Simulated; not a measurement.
# CuCl: further runs on the relaxed cell

Aim: for CuCl, fit an equation of state and compute the optical spectrum.

Method: DFT PBE, scalar-relativistic, plane waves, PAW.

1 further run of the same task is left out (set aside as unsound or not needed).

### 1 The starting structure

The structure is cubic, space group F-43m (No. 216). The conventional cell has a = 5.424 Å, b = 5.424 Å, c = 5.424 Å, α = 90.00°, β = 90.00°, γ = 90.00°. Around Cu (site symmetry -43m) lie 4 Cl at 2.35 Å. Around Cl (site symmetry -43m) lie 4 Cu at 2.35 Å.

Structure file:

```xyz
2
Lattice="1.9179 1.1073 3.1316 -1.9179 1.1073 3.1316 0.0000 -2.2146 3.1316" Properties=species:S:1:pos:R:3 pbc="T T T"
Cu    0.0000    0.0000    0.0802
Cl    0.0000    0.0000    7.1256
```

It goes back to an entry of the Materials Project, which need not be the stable form.

It is the result of an earlier relaxation at this level (volume 19.95 Å³/atom; gap on the mesh: 0.53 eV).

### 2 Point at V/V0 = 0.97

Input file input.yaml:

```yaml
crystal:
  lattice:
    - [1.89855071, 1.0961287635, 3.099948347]
    - [-1.89855071, 1.0961287635, 3.099948347]
    - [0.0, -2.1922575269, 3.099948347]
  atoms:
    - { symbol: Cu, position: [0.0085319845, 0.0085319845, 0.0085319845] }
    - { symbol: Cl, position: [0.7584666855, 0.7584666855, 0.7584666855] }
basis:
  ecutwfc: 420
kpoints:
  mp_grid: { grid: [12, 12, 12] }
hamiltonian:
  xc: pbe
scf:
  occupations: { method: gaussian, width: 0.02 }
output:
  forces: true
  stress: true
  eigenvalues: true
relax:
  adjacent_minimum: "off"
  f_tol: 0.01
  max_steps: 30
  cell: { stress_tol: 0.1, fix: [volume] }
```

Launch:

```
dft run input.yaml --threads 1 --pin off --max-ram 2560MiB --backend cpu --events-out ev --progress --plain --runs-dir out
```

Standard output (excerpt; [...] marks lines left out):

```text
Warning: RAYON_NUM_THREADS=1 ignored (pool sized by the plan → 1); use --threads N
[...]
Pseudopotentials: kind: paw
Pseudopotential: Cu, paw, valence charge 19, recommended cutoff 420 eV (normal), Cu.paw
Pseudopotential: Cl, paw, valence charge 7, recommended cutoff 420 eV (normal), Cl.paw
Functional definition: PBE
[...]
Crystal: 2 atoms, lattice volume = 38.707 Å³
Basis set: ecut = 420 eV, 749 PW (Γ), exchange–correlation on 54×54×54 points (8 copies of the dense FFT grid, shifted against one another)
Bands: 17, of which v1, the nominal top of the filled ones, is band 13 counted from 1 (12 counted from 0)
Symmetry: 6 space group operations
Space group: R3m (ITA 160), of the structure as read, at distance tolerance 3.4e-5 Å
k-points: 189 of 1728 (time reversal used)
[...]
SCF iter   1: F=—  HF=-7705.424763 eV  |F-HF|=—  |Δ(HF+E_count)|=         —  Δρ=5.02e-4  dr2=6.42e-5  ethr=1.77e-3  ⟨swp⟩=6.0  Hψ=16812  notcnv=0
[...]
relax step   1: F+E_penalty+E_count = -7705.42514219 eV  Δ(F+E_penalty+E_count) = +0.000e0 eV  max|allowed force component| = 6.491e-4 eV/Å  Δτ_max = 0.0000 Å  P = +1.591 GPa  Ω = 38.707 Å³  fix = [volume]  reactions: volume +1.591 GPa  (7 SCF iters, dr2 threshold 1.00e-7 eV, accepted)
[...]
relax step   2: F+E_penalty+E_count = -7705.42514225 eV  Δ(F+E_penalty+E_count) = -5.944e-8 eV  max|allowed force component| = 6.482e-4 eV/Å  Δτ_max = 0.0000 Å  P = +1.590 GPa  Ω = 38.707 Å³  fix = [volume]  reactions: volume +1.590 GPa  stress off target by 3.67e-3 GPa on what of the [...]
SCF converged after 5 iterations
Free energy (F): -7705.425142 eV
[...]
E sigma→0 (E₀):  -7705.425142 eV
Fermi energy:    7.976801 eV
[...]
--- Forces (eV/Å), atoms counted from 1 ---
  atom   1  Cu     0.00000000    -0.00000000    -0.00064828
  atom   2  Cl     0.00000000     0.00000000     0.00064812
[...]
--- Stress (GPa, compression-positive) ---
        1.591939      -0.000000       0.000000
        0.000000       1.591939      -0.000000
        0.000000      -0.000000       1.586439
  P = ⅓ Tr σ = 1.5901 GPa (15.901 kbar)
--- Band table (eV; the first three rows and the last of 189) ---
  k-point 0: bands = ["-103.4478", "-60.8760", "-60.8760", "-60.8759", "-9.4747", "2.6429", "2.6429", "2.6448", "6.1210", "6.1210", "7.6844", "7.6853", "7.6853", "8.2678", "14.3268", "14.3268", "14.3286"]
[...]
--- Relaxed structure (1 steps of the walk, 1 accepted, 1 SCFs on fresh bases) ---
  F+E_penalty+E_count = -7705.42514225 eV   max|allowed force component| = 6.482e-4 eV/Å   (the final SCF, on the basis selected at the relaxed cell)
  cell:  # Å, volume = 38.7070 Å³
    - [1.8985507099809575, 1.0961287634943275, 3.099948346994107]
    - [-1.8985507099809575, 1.0961287634943275, 3.099948346994107]
    - [0.0, -2.1922575269386555, 3.099948347011787]
  atoms:
    - { symbol: Cu, position: [0.0085319845, 0.0085319845, 0.0085319845] }
    - { symbol: Cl, position: [0.7584666855, 0.7584666855, 0.7584666855000001] }
```

Run time: 25 s. Hardware: 1 thread of Intel Xeon Platinum 8488C (Sapphire Rapids), shared host; peak memory 0.5 GiB.

The steps of the relaxation:

```csv
step,energy from step 1 (eV/cell),largest force component (eV/Å),pressure (GPa),volume (Å³)
1,0.0000,0.0006,1.59,38.71
2,0.0000,0.0006,1.59,38.71
```

Step 1 is the start. Step 2 repeats the geometry before it on a plane-wave basis chosen anew for that cell, so its energy need not be comparable with the rows above.

Lengths and angles in the start's conventional setting:

|  | before | after | change |
| --- | --- | --- | --- |
| a (Å) | 5.370 | 5.370 | 0.0 % |
| b (Å) | 5.370 | 5.370 | 0.0 % |
| c (Å) | 5.370 | 5.370 | 0.0 % |
| volume (Å³/atom) | 19.35 | 19.35 | 0.0 % |
| shortest distance (Å) | 2.325 | 2.325 | 0.0 % |
| space group (0.01 Å) | F-43m | F-43m | same |

### 3 Volume × 1.03

input.yaml: that of step 2 with these lines changed.

```diff
@@ -2,5 +2,5 @@
   lattice:
-    - [1.89855071, 1.0961287635, 3.099948347]
-    - [-1.89855071, 1.0961287635, 3.099948347]
-    - [0.0, -2.1922575269, 3.099948347]
+    - [1.9369156061, 1.1182787466, 3.1625904433]
+    - [-1.9369156061, 1.1182787466, 3.1625904433]
+    - [0.0, -2.2365574932, 3.1625904433]
   atoms:
```

Launch:

```
dft run input.yaml --threads 1 --pin off --max-ram 2560MiB --backend cpu --events-out ev --progress --plain --runs-dir out
```

Standard output (excerpt; [...] marks lines left out):

```text
Warning: RAYON_NUM_THREADS=1 ignored (pool sized by the plan → 1); use --threads N
[...]
Pseudopotentials: kind: paw
Pseudopotential: Cu, paw, valence charge 19, recommended cutoff 420 eV (normal), Cu.paw
Pseudopotential: Cl, paw, valence charge 7, recommended cutoff 420 eV (normal), Cl.paw
Functional definition: PBE
[...]
Crystal: 2 atoms, lattice volume = 41.101 Å³
Basis set: ecut = 420 eV, 821 PW (Γ), exchange–correlation on 54×54×54 points (8 copies of the dense FFT grid, shifted against one another)
Bands: 17, of which v1, the nominal top of the filled ones, is band 13 counted from 1 (12 counted from 0)
Symmetry: 6 space group operations
Space group: R3m (ITA 160), of the structure as read, at distance tolerance 3.5e-5 Å
k-points: 189 of 1728 (time reversal used)
[...]
--- Stress (GPa, compression-positive) ---
       -1.344430       0.000000      -0.000000
        0.000000      -1.344430       0.000000
       -0.000000       0.000000      -1.344901
  P = ⅓ Tr σ = -1.3446 GPa (-13.446 kbar)
--- Band table (eV; the first three rows and the last of 189) ---
  k-point 0: bands = ["-104.0605", "-61.4904", "-61.4904", "-61.4903", "-9.9569", "2.1140", "2.1140", "2.1158", "5.5211", "5.5211", "6.8910", "6.8918", "6.8918", "7.3671", "13.5494", "13.5494", "13.5511"]
[...]
--- Relaxed structure (1 steps of the walk, 1 accepted, 1 SCFs on fresh bases) ---
  F+E_penalty+E_count = -7705.42564796 eV   max|allowed force component| = 3.866e-4 eV/Å   (the final SCF, on the basis selected at the relaxed cell)
  cell:  # Å, volume = 41.1012 Å³
    - [1.9369156061178208, 1.118278746589711, 3.1625904433]
    - [-1.9369156061178208, 1.118278746589711, 3.1625904433]
    - [0.0, -2.236557493179422, 3.1625904433]
  atoms:
    - { symbol: Cu, position: [0.008531984500000001, 0.008531984500000001, 0.008531984500000001] }
    - { symbol: Cl, position: [0.7584666855, 0.7584666855, 0.7584666855] }
```

Wall time 26 s (1 thread of Intel Xeon Platinum 8488C (Sapphire Rapids), shared host); peak memory 0.51 GiB.

Step by step:

| step | E - E(step 1) (eV/cell) | largest force component (eV/Å) | pressure (GPa) | volume (Å³) |
| --- | --- | --- | --- | --- |
| 1 | 0.0000 | 0.0004 | -1.34 | 41.10 |
| 2 | 0.0000 | 0.0004 | -1.34 | 41.10 |

Step 1 is the start. Step 2 repeats the geometry before it on a plane-wave basis chosen anew for that cell, so its energy need not be comparable with the rows above.

Lengths and angles in the start's conventional setting:

|  | before | after | change |
| --- | --- | --- | --- |
| a (Å) | 5.478 | 5.478 | 0.0 % |
| b (Å) | 5.478 | 5.478 | 0.0 % |
| c (Å) | 5.478 | 5.478 | 0.0 % |
| volume (Å³/atom) | 20.55 | 20.55 | 0.0 % |
| shortest distance (Å) | 2.372 | 2.372 | 0.0 % |
| space group (0.01 Å) | F-43m | F-43m | same |

### 4 Point at V/V0 = 0.94

input.yaml: that of step 3 with these lines changed.

```diff
@@ -2,5 +2,5 @@
   lattice:
-    - [1.9369156061, 1.1182787466, 3.1625904433]
-    - [-1.9369156061, 1.1182787466, 3.1625904433]
-    - [0.0, -2.2365574932, 3.1625904433]
+    - [1.8787727018, 1.0847099251, 3.0676548699]
+    - [-1.8787727018, 1.0847099251, 3.0676548699]
+    - [0.0, -2.1694198502, 3.0676548699]
   atoms:
@@ -20,2 +20,6 @@
   eigenvalues: true
+  write_density: true
+  write_potential: true
+  elf: true
+  volumetric_format: npy
 relax:
```

Launch:

```
dft run input.yaml --threads 1 --pin off --max-ram 2560MiB --backend cpu --events-out ev --progress --plain --runs-dir out
```

Standard output (excerpt; [...] marks lines left out):

```text
Warning: RAYON_NUM_THREADS=1 ignored (pool sized by the plan → 1); use --threads N
[...]
Pseudopotentials: kind: paw
Pseudopotential: Cu, paw, valence charge 19, recommended cutoff 420 eV (normal), Cu.paw
Pseudopotential: Cl, paw, valence charge 7, recommended cutoff 420 eV (normal), Cl.paw
Functional definition: PBE
[...]
Crystal: 2 atoms, lattice volume = 37.510 Å³
Basis set: ecut = 420 eV, 725 PW (Γ), exchange–correlation on 54×54×54 points (8 copies of the dense FFT grid, shifted against one another)
Bands: 17, of which v1, the nominal top of the filled ones, is band 13 counted from 1 (12 counted from 0)
Symmetry: 6 space group operations
Space group: R3m (ITA 160), of the structure as read, at distance tolerance 3.3e-5 Å
k-points: 189 of 1728 (time reversal used)
[...]
--- Stress (GPa, compression-positive) ---
        3.518063       0.000000       0.000000
        0.000000       3.518063       0.000000
        0.000000       0.000000       3.509487
  P = ⅓ Tr σ = 3.5152 GPa (35.152 kbar)
--- Band table (eV; the first three rows and the last of 189) ---
  k-point 0: bands = ["-103.1162", "-60.5436", "-60.5436", "-60.5435", "-9.2113", "2.9323", "2.9323", "2.9342", "6.4450", "6.4450", "8.1196", "8.1205", "8.1205", "8.7657", "14.7507", "14.7507", "14.7526"]
[...]
--- Relaxed structure (1 steps of the walk, 1 accepted, 1 SCFs on fresh bases) ---
  F+E_penalty+E_count = -7705.40629644 eV   max|allowed force component| = 8.047e-4 eV/Å   (the final SCF, on the basis selected at the relaxed cell)
  cell:  # Å, volume = 37.5099 Å³
    - [1.8787727017737157, 1.0847099251151753, 3.0676548699]
    - [-1.8787727017737157, 1.0847099251151753, 3.0676548699]
    - [0.0, -2.1694198502303506, 3.0676548699]
  atoms:
    - { symbol: Cu, position: [0.0085319845, 0.0085319845, 0.0085319845] }
    - { symbol: Cl, position: [0.7584666855, 0.7584666855, 0.7584666855] }
```

Wall time 25 s (1 thread of Intel Xeon Platinum 8488C (Sapphire Rapids), shared host); peak memory 0.5 GiB.

Relaxation path:

```csv
step,energy from step 1 (eV/cell),largest force component (eV/Å),pressure (GPa),volume (Å³)
1,0.0000,0.0008,3.52,37.51
2,0.0000,0.0008,3.52,37.51
```

Step 1 is the start. Step 2 repeats the geometry before it on a plane-wave basis chosen anew for that cell, so its energy need not be comparable with the rows above.

Lengths and angles in the start's conventional setting:

|  | before | after | change |
| --- | --- | --- | --- |
| a (Å) | 5.314 | 5.314 | 0.0 % |
| b (Å) | 5.314 | 5.314 | 0.0 % |
| c (Å) | 5.314 | 5.314 | 0.0 % |
| volume (Å³/atom) | 18.75 | 18.75 | 0.0 % |
| shortest distance (Å) | 2.301 | 2.301 | 0.0 % |
| space group (0.01 Å) | F-43m | F-43m | same |

Axes a, b and c in the maps are those of this run's conventional cell (a, b, c = 5.314, 5.314, 5.314 Å).

Density in a lattice plane of the grid's cell (edges 5.31 and 5.31 Å, at 0.009 of the third edge), which holds Cu.

Values in e/Å³, 12 rows by 12 columns:
```
 9.37  3.49  0.42  0.14  0.07  0.03  0.02  0.03  0.06  0.11  0.30  2.26
 0.50  0.34  0.21  0.16  0.11  0.07  0.05  0.06  0.10  0.15  0.20  0.30
 0.10  0.11  0.15  0.18  0.16  0.14  0.13  0.13  0.15  0.17  0.15  0.11
 0.04  0.05  0.09  0.15  0.21  0.42  0.89  0.52  0.22  0.15  0.10  0.06
 0.02  0.03  0.05  0.11  0.34  3.49 16.97  5.64  0.52  0.13  0.06  0.03
 0.01  0.02  0.04  0.10  0.50  9.37 62.97 16.97  0.89  0.13  0.05  0.02
 0.02  0.03  0.06  0.11  0.30  2.26  9.37  3.49  0.42  0.14  0.07  0.03
 0.05  0.06  0.10  0.15  0.20  0.30  0.50  0.34  0.21  0.16  0.11  0.07
 0.13  0.13  0.15  0.17  0.15  0.11  0.10  0.11  0.15  0.18  0.16  0.14
 0.89  0.52  0.22  0.15  0.10  0.06  0.04  0.05  0.09  0.15  0.21  0.42
16.97  5.64  0.52  0.13  0.06  0.03  0.02  0.03  0.05  0.11  0.34  3.49
62.97 16.97  0.89  0.13  0.05  0.02  0.01  0.02  0.04  0.10  0.50  9.37
```
Columns run along the first of these edges and rows up along the second, over one cell in 12 and 12 even steps from the bottom left corner. Atoms in the plane (fractional): Cu at (0.01, 0.01), Cu at (0.51, 0.51).

ELF in the same plane.

Ten even steps from '0' (0.01) to '9' (0.91):
```
763211110000000000111135
322111111100000011111122
111112232110000123321111
111123443210001133432111
011234443211111123443211
001123332111111123333210
000122221111211111222100
000011111123432111111000
000000111236874211100000
000000011247995211100000
000000111135763211110000
000011111122322111111100
000123321111111112232110
001133432111111123443210
111123443211011234443211
111123333210001123332111
211111222100000122221111
432111111000000011111123
874211100000000000111236
995211100000000000011247
```
Columns run along the first of these edges and rows up along the second, over one cell in 24 and 20 even steps from the bottom left corner. Atoms in the plane (fractional): Cu at (0.01, 0.01), Cu at (0.51, 0.51).

Both are smooth fields of the valence electrons: close to the nuclei they are not physical.

Outside the cores ELF peaks at 0.88 in the shell around Cl, 0.7 Å from Cl.

### 5 Volume × 1.06

input.yaml: that of step 4 with these lines changed.

```diff
@@ -2,5 +2,5 @@
   lattice:
-    - [1.8787727018, 1.0847099251, 3.0676548699]
-    - [-1.8787727018, 1.0847099251, 3.0676548699]
-    - [0.0, -2.1694198502, 3.0676548699]
+    - [1.9555409372, 1.1290320865, 3.1930018324]
+    - [-1.9555409372, 1.1290320865, 3.1930018324]
+    - [0.0, -2.2580641731, 3.1930018324]
   atoms:
@@ -20,6 +20,2 @@
   eigenvalues: true
-  write_density: true
-  write_potential: true
-  elf: true
-  volumetric_format: npy
 relax:
```

Launch:

```
dft run input.yaml --threads 1 --pin off --max-ram 2560MiB --backend cpu --events-out ev --progress --plain --runs-dir out
```

Standard output (excerpt; [...] marks lines left out):

```text
[...]
relax step   2: F+E_penalty+E_count = -7705.41134005 eV  Δ(F+E_penalty+E_count) = +3.638e-12 eV  max|allowed force component| = 2.784e-4 eV/Å  Δτ_max = 0.0000 Å  P = -2.453 GPa  Ω = 42.298 Å³  fix = [volume]  reactions: volume -2.453 GPa  stress off target by 9.50e-4 GPa on what of the [...]
SCF converged after 3 iterations
Free energy (F): -7705.411340 eV
[...]
E sigma→0 (E₀):  -7705.411340 eV
Fermi energy:    6.744261 eV
[...]
--- Forces (eV/Å), atoms counted from 1 ---
  atom   1  Cu    -0.00000000     0.00000000    -0.00027779
  atom   2  Cl    -0.00000000    -0.00000000     0.00027907
[...]
--- Stress (GPa, compression-positive) ---
       -2.453133      -0.000000       0.000000
       -0.000000      -2.453133      -0.000000
        0.000000      -0.000000      -2.451708
  P = ⅓ Tr σ = -2.4527 GPa (-24.527 kbar)
--- Band table (eV; the first three rows and the last of 189) ---
  k-point 0: bands = ["-104.3445", "-61.7752", "-61.7752", "-61.7751", "-10.1780", "1.8717", "1.8717", "1.8734", "5.2426", "5.2426", "6.5281", "6.5289", "6.5289", "6.9588", "13.1918", "13.1918", "13.1934"]
[...]
--- Relaxed structure (1 steps of the walk, 1 accepted, 1 SCFs on fresh bases) ---
  F+E_penalty+E_count = -7705.41134005 eV   max|allowed force component| = 2.784e-4 eV/Å   (the final SCF, on the basis selected at the relaxed cell)
  cell:  # Å, volume = 42.2984 Å³
    - [1.9555409372256174, 1.1290320865018766, 3.1930018324058933]
    - [-1.9555409372256174, 1.1290320865018766, 3.1930018324058933]
    - [0.0, -2.258064173053753, 3.1930018323882132]
  atoms:
    - { symbol: Cu, position: [0.008531984500000001, 0.008531984500000001, 0.0085319845] }
    - { symbol: Cl, position: [0.7584666855000001, 0.7584666855000001, 0.7584666854999998] }
```

Run time: 25 s. Hardware: 1 thread of Intel Xeon Platinum 8488C (Sapphire Rapids), shared host; peak memory 0.51 GiB.

### 6 Volume × 0.91

input.yaml: that of step 5 with these lines changed.

```diff
@@ -2,5 +2,5 @@
   lattice:
-    - [1.9555409372, 1.1290320865, 3.1930018324]
-    - [-1.9555409372, 1.1290320865, 3.1930018324]
-    - [0.0, -2.2580641731, 3.1930018324]
+    - [1.858569279, 1.0730454735, 3.034666777]
+    - [-1.858569279, 1.0730454735, 3.034666777]
+    - [0.0, -2.146090947, 3.034666777]
   atoms:
```

Launch:

```
dft run input.yaml --threads 1 --pin off --max-ram 2560MiB --backend cpu --events-out ev --progress --plain --runs-dir out
```

Standard output (excerpt; [...] marks lines left out):

```text
[...]
relax step   2: F+E_penalty+E_count = -7705.37163189 eV  Δ(F+E_penalty+E_count) = -4.320e-10 eV  max|allowed force component| = 9.812e-4 eV/Å  Δτ_max = 0.0000 Å  P = +5.832 GPa  Ω = 36.313 Å³  fix = [volume]  reactions: volume +5.832 GPa  stress off target by 8.15e-3 GPa on what of the [...]
SCF converged after 4 iterations
Free energy (F): -7705.371632 eV
[...]
E sigma→0 (E₀):  -7705.371632 eV
Fermi energy:    8.942569 eV
[...]
--- Forces (eV/Å), atoms counted from 1 ---
  atom   1  Cu    -0.00000000    -0.00000000    -0.00098167
  atom   2  Cl     0.00000000    -0.00000000     0.00098082
[...]
--- Stress (GPa, compression-positive) ---
        5.836115      -0.000000       0.000000
       -0.000000       5.836115      -0.000000
        0.000000      -0.000000       5.823884
  P = ⅓ Tr σ = 5.8320 GPa (58.320 kbar)
--- Band table (eV; the first three rows and the last of 189) ---
  k-point 0: bands = ["-102.7656", "-60.1921", "-60.1921", "-60.1920", "-8.9311", "3.2401", "3.2401", "3.2421", "6.7871", "6.7871", "8.5842", "8.5852", "8.5852", "9.2996", "15.2011", "15.2011", "15.2030"]
[...]
--- Relaxed structure (1 steps of the walk, 1 accepted, 1 SCFs on fresh bases) ---
  F+E_penalty+E_count = -7705.37163189 eV   max|allowed force component| = 9.812e-4 eV/Å   (the final SCF, on the basis selected at the relaxed cell)
  cell:  # Å, volume = 36.3128 Å³
    - [1.8585692789669015, 1.0730454735191093, 3.034666777]
    - [-1.8585692789669015, 1.0730454735191093, 3.034666777]
    - [0.0, -2.1460909470382186, 3.034666777]
  atoms:
    - { symbol: Cu, position: [0.008531984500000001, 0.008531984500000001, 0.008531984500000001] }
    - { symbol: Cl, position: [0.7584666855000001, 0.7584666855000001, 0.7584666855000001] }
```

It took 23 s on 1 thread of Intel Xeon Platinum 8488C (Sapphire Rapids), shared host; peak memory 0.49 GiB.

### 7 Volume × 1.10

input.yaml: that of step 6 with these lines changed.

```diff
@@ -2,5 +2,5 @@
   lattice:
-    - [1.858569279, 1.0730454735, 3.034666777]
-    - [-1.858569279, 1.0730454735, 3.034666777]
-    - [0.0, -2.146090947, 3.034666777]
+    - [1.9798358554, 1.1430587641, 3.2326705076]
+    - [-1.9798358554, 1.1430587641, 3.2326705076]
+    - [0.0, -2.2861175282, 3.2326705076]
   atoms:
```

Launch:

```
dft run input.yaml --threads 1 --pin off --max-ram 2560MiB --backend cpu --events-out ev --progress --plain --runs-dir out
```

Standard output (excerpt; [...] marks lines left out):

```text
Warning: RAYON_NUM_THREADS=1 ignored (pool sized by the plan → 1); use --threads N
[...]
Pseudopotentials: kind: paw
Pseudopotential: Cu, paw, valence charge 19, recommended cutoff 420 eV (normal), Cu.paw
Pseudopotential: Cl, paw, valence charge 7, recommended cutoff 420 eV (normal), Cl.paw
Functional definition: PBE
[...]
Crystal: 2 atoms, lattice volume = 43.895 Å³
Basis set: ecut = 420 eV, 869 PW (Γ), exchange–correlation on 54×54×54 points (8 copies of the dense FFT grid, shifted against one another)
Bands: 17, of which v1, the nominal top of the filled ones, is band 13 counted from 1 (12 counted from 0)
Symmetry: 6 space group operations
Space group: R3m (ITA 160), of the structure as read, at distance tolerance 3.5e-5 Å
k-points: 189 of 1728 (time reversal used)
[...]
--- Stress (GPa, compression-positive) ---
       -3.644190       0.000000      -0.000000
        0.000000      -3.644190       0.000000
        0.000000       0.000000      -3.640858
  P = ⅓ Tr σ = -3.6431 GPa (-36.431 kbar)
--- Band table (eV; the first three rows and the last of 189) ---
  k-point 0: bands = ["-104.7024", "-62.1343", "-62.1343", "-62.1343", "-10.4544", "1.5693", "1.5693", "1.5710", "4.8909", "4.8909", "6.0749", "6.0756", "6.0756", "6.4527", "12.7436", "12.7436", "12.7452"]
[...]
--- Relaxed structure (1 steps of the walk, 1 accepted, 1 SCFs on fresh bases) ---
  F+E_penalty+E_count = -7705.38072790 eV   max|allowed force component| = 1.553e-4 eV/Å   (the final SCF, on the basis selected at the relaxed cell)
  cell:  # Å, volume = 43.8945 Å³
    - [1.979835855429044, 1.1430587640832315, 3.2326705076]
    - [-1.979835855429044, 1.1430587640832315, 3.2326705076]
    - [0.0, -2.286117528166463, 3.2326705076]
  atoms:
    - { symbol: Cu, position: [0.0085319845, 0.0085319845, 0.0085319845] }
    - { symbol: Cl, position: [0.7584666855, 0.7584666855, 0.7584666855] }
```

Wall time 27 s (1 thread of Intel Xeon Platinum 8488C (Sapphire Rapids), shared host); peak memory 0.52 GiB.

Step by step:

```csv
step,energy from step 1 (eV/cell),largest force component (eV/Å),pressure (GPa),volume (Å³)
1,0.0000,0.0002,-3.64,43.89
2,0.0000,0.0002,-3.64,43.89
```

Step 1 is the start. Step 2 repeats the geometry before it on a plane-wave basis chosen anew for that cell, so its energy need not be comparable with the rows above.

Lengths and angles in the start's conventional setting:

|  | before | after | change |
| --- | --- | --- | --- |
| a (Å) | 5.600 | 5.600 | 0.0 % |
| b (Å) | 5.600 | 5.600 | 0.0 % |
| c (Å) | 5.600 | 5.600 | 0.0 % |
| volume (Å³/atom) | 21.95 | 21.95 | 0.0 % |
| shortest distance (Å) | 2.425 | 2.425 | 0.0 % |
| space group (0.01 Å) | F-43m | F-43m | same |

[end of part 1 of 2]
